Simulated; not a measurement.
Te2W:

```
W Te
1.0
     3.49600    0.00000    0.00000
     0.00000    6.28200    0.00000
     0.00000    0.00000   14.07000
W Te
4 8
Direct
  0.00000 0.90050 0.50000
  0.50000 0.09950 0.00000
  0.50000 0.54140 0.51490
  0.00000 0.45860 0.01490
  0.50000 0.80020 0.36000
  0.00000 0.19980 0.86000
  0.00000 0.85170 0.11070
  0.50000 0.14830 0.61070
  0.50000 0.35590 0.15510
  0.00000 0.64410 0.65510
  0.00000 0.29410 0.40350
  0.50000 0.70590 0.90350
```

| Item | Value |
| --- | --- |
| Program | unnamed code |
| Task | relaxation of cell and atoms |
| Functional | PBEsol |
| Potentials or basis | built-in PAW |
| Cutoff | 420 eV (not typed: the program's choice for these potentials) |
| k mesh | 8 × 5 × 2 |
| Occupations | fermi-dirac, width 0.05 eV |
| Spin | no spin polarisation |

At the start: volume 25.75 Å³/atom.

Where does the relaxation end?

It ends after 6 steps and the volume is 25.56 Å³/atom (-0.7 %); space group Pmn2_1 (No. 31, to 0.05 Å).

Step by step:
| step | energy change (eV) | largest force (eV/Å) | volume (Å³) |
| --- | --- | --- | --- |
| 1 | 0.0000 | 0.2286 | 309.00 |
| 2 | -0.0315 | 0.0265 | 305.66 |
| 3 | -0.0320 | 0.0168 | 306.40 |
| 4 | -0.0321 | 0.0178 | 306.70 |
| 5 | -0.0322 | 0.0030 | 306.70 |
| 6 | -0.0317 | 0.0030 | 306.70 |

Final structure:
```xyz
12
Lattice="3.4607 0.0000 0.0000 0.0000 6.2505 0.0000 0.0000 0.0000 14.1785" Properties=species:S:1:pos:R:3 pbc="T T T"
W     0.0000    5.6460    7.0885
W     1.7304    0.6045   -0.0008
W     1.7304    3.4216    7.2997
W     0.0000    2.8289    0.2104
Te    1.7304    5.0285    5.1106
Te    0.0000    1.2220   12.1999
Te    0.0000    5.2934    1.5531
Te    1.7304    0.9571    8.6424
Te    1.7304    2.2042    2.1886
Te    0.0000    4.0463    9.2779
Te    0.0000    1.8600    5.7432
Te    1.7304    4.3905   12.8325
```

Caveat: the plane-wave basis is chosen anew once the cell has moved, so the energies of steps on either side of that aren't comparable; this functional lacks dispersion, which binds the layers, so the pressure and a relaxed spacing across them are unreliable; the PAW data sets come from PBE, with cores solved anew for the run's functional, which leaves a small shift of forces and pressure.

The PBEsol cell relaxation behind this (12 atoms in its input) took 7.3 min (wall time) on 2 threads of Arm Neoverse V1, with a peak memory of 1.1 GiB. Command: `dft run input.yaml --threads 2 --pin off --max-ram 5120MiB --backend cpu --events-out ev --progress --plain --runs-dir out`. The host was shared, and the program was a development build.
